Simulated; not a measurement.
The system is TeRh.

```xyz
4
Lattice="3.9900 0.0000 0.0000 -1.9950 3.4554 0.0000 0.0000 0.0000 5.6600" Properties=species:S:1:pos:R:3 pbc="T T T"
Te    1.9950    1.1518    4.2450
Te    0.0000    2.3036    1.4150
Rh    0.0000    0.0000    2.8300
Rh    0.0000    0.0000    0.0000
```

Base run:

* Program: an electronic-structure code
* Functional: LDA
* Potentials or basis: built-in PAW
* Cutoff: 420 eV (not typed: the program's choice for these potentials)
* k mesh: 8 × 8 × 5
* Occupations: fermi-dirac, width 0.05 eV
* Spin: no spin polarisation
* Hubbard terms: Rh d U = 6 eV

Its results: band gap on the k mesh none (metal or under the smearing width); pressure -4.8 GPa.

Task: The run is repeated on the same cell with these changes: hubbard terms from Rh d U = 6 eV to Rh d U = 1 eV. What comes out?

Result: Band gap on the k mesh none (metal or under the smearing width); pressure -3.6 GPa.

Caveats: spin-orbit coupling is left out, which moves the levels of the heavy elements; U without spin polarisation on a metal has little footing; the PAW data sets come from PBE, with cores solved anew for the run's functional, which leaves a small shift of forces and pressure; the U is typed as a test and isn't derived for this compound.

Of two timed runs behind this (LDA+U band structure; inputs of 4 atoms), the shorter took 8.4 s of wall time and the longer 9.3 s, on 2 threads of Arm Neoverse V2. Launch command: `dft run input.yaml --threads 2 --pin off --max-ram 5632MiB --backend cpu --events-out ev --progress --plain --runs-dir out`. The hosts were shared, so the times are rough. The program was a development build.
